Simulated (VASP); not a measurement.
# ZrN: energy along a vibration (SMASS = -2)

ZrN, I4mm (no. 107), 2 atoms in the cell. PBE, energy along a line of displacements; PAW potentials Zr_sv, N (PBE set).

Space group without the displacement: Fm-3m (no. 225); Mode: optical mode at Gamma along x; Step along the mode (Å): 0.02.

## Input

INCAR:
```
SYSTEM = ZrN
GGA = PE
PREC = Accurate
ENCUT = 600
EDIFF = 1E-7
ALGO = Normal
LREAL = .False.
LASPH = .True.
ISMEAR = 1
SIGMA = 0.15
ISYM = 0
LWAVE = .False.
LCHARG = .False.
IBRION = 0
SMASS = -2
POTIM = 1
NSW = 9
NELMIN = 4
IWAVPR = 11
KPAR = 2
```

KPOINTS:
```
Automatic mesh
0
Gamma
  14 14 14
  0 0 0
```

POSCAR:
```
ZrN
1.0
    0.0000000000      2.3000000000      2.3000000000
    2.3000000000      0.0000000000      2.3000000000
    2.3000000000      2.3000000000      0.0000000000
Zr N
1 1
Direct
    0.5023149072      0.4976850928      0.4976850928
   -0.0150763971      0.0150763971      0.0150763971

    0.0026621433   0.0000000000   0.0000000000
   -0.0173378567   0.0000000000   0.0000000000
```

Commands:
```
cat potpaw_PBE.64/Zr_sv/POTCAR potpaw_PBE.64/N/POTCAR > POTCAR
mpirun -np 2 vasp_std > vasp.out
```

## Result

- Harmonic frequency (THz, negative if unstable): 14.24
- Force constant (eV/Å²): 10.07
- Cubic term (eV/Å³): 0.0
- Quartic term (eV/Å⁴): -1

Energy along the mode:

| Displacement (Å) | Energy (meV) |
|---|---|
| -0.080 | 32.181 |
| -0.060 | 18.115 |
| -0.040 | 8.048 |
| -0.020 | 2.010 |
| 0.000 | 0.000 |
| 0.020 | 2.010 |
| 0.040 | 8.048 |
| 0.060 | 18.115 |
| 0.080 | 32.181 |

OSZICAR:
```
N       E                     dE             d eps       ncg     rms          rms(c)
DAV:   1     0.131242750921E+03    0.13124E+03   -0.99745E+03 33056   0.157E+03
DAV:   2    -0.149695981875E+02   -0.14621E+03   -0.13900E+03 38924   0.395E+02
DAV:   3    -0.236048130515E+02   -0.86352E+01   -0.85253E+01 58164   0.902E+01
DAV:   4    -0.238093381375E+02   -0.20453E+00   -0.20431E+00 40724   0.965E+00
DAV:   5    -0.238117850916E+02   -0.24470E-02   -0.24464E-02 48348   0.984E-01    0.214E+01
DAV:   6    -0.204237756061E+02    0.33880E+01   -0.17743E+01 40932   0.347E+01    0.873E+00
DAV:   7    -0.203593137215E+02    0.64462E-01   -0.12274E+00 44800   0.905E+00    0.616E+00
DAV:   8    -0.203463840408E+02    0.12930E-01   -0.24351E-01 39500   0.460E+00    0.122E+00
DAV:   9    -0.203372599758E+02    0.91241E-02   -0.74506E-02 42520   0.183E+00    0.523E-01
DAV:  10    -0.203367856451E+02    0.47433E-03   -0.45324E-03 38192   0.758E-01    0.221E-01
DAV:  11    -0.203367678929E+02    0.17752E-04   -0.51539E-04 40164   0.228E-01    0.356E-02
DAV:  12    -0.203367624283E+02    0.54646E-05   -0.10986E-05 40768   0.367E-02    0.118E-02
[... left out ...]
[... last step whole ...]
       N       E                     dE             d eps       ncg     rms          rms(c)
DAV:   1    -0.203363288663E+02    0.14499E-01   -0.12443E+00 33024   0.918E+00    0.136E-01
DAV:   2    -0.203369349762E+02   -0.60611E-03   -0.94725E-03 42432   0.873E-01    0.858E-02
DAV:   3    -0.203367601922E+02    0.17478E-03   -0.72789E-04 46640   0.210E-01    0.273E-02
DAV:   4    -0.203367637833E+02   -0.35912E-05   -0.85137E-05 42408   0.781E-02    0.167E-02
DAV:   5    -0.203367628005E+02    0.98288E-06   -0.36307E-06 38200   0.182E-02    0.118E-02
DAV:   6    -0.203367620147E+02    0.78574E-06   -0.17044E-06 41280   0.144E-02    0.140E-03
DAV:   7    -0.203367619965E+02    0.18222E-07   -0.45400E-07 35332   0.559E-03
      9 T=  1946. E= -.20085158E+02 F= -.20336762E+02 E0= -.20336117E+02  EK= 0.25160E+00 SP= 0.00E+00 SK= 0.00E+00
```

VASP 6.6.1 took 1464 s on 2 cores (Intel Xeon Platinum 8259CL @ 2.50GHz (Skylake/Cascade Lake)), a shared host.
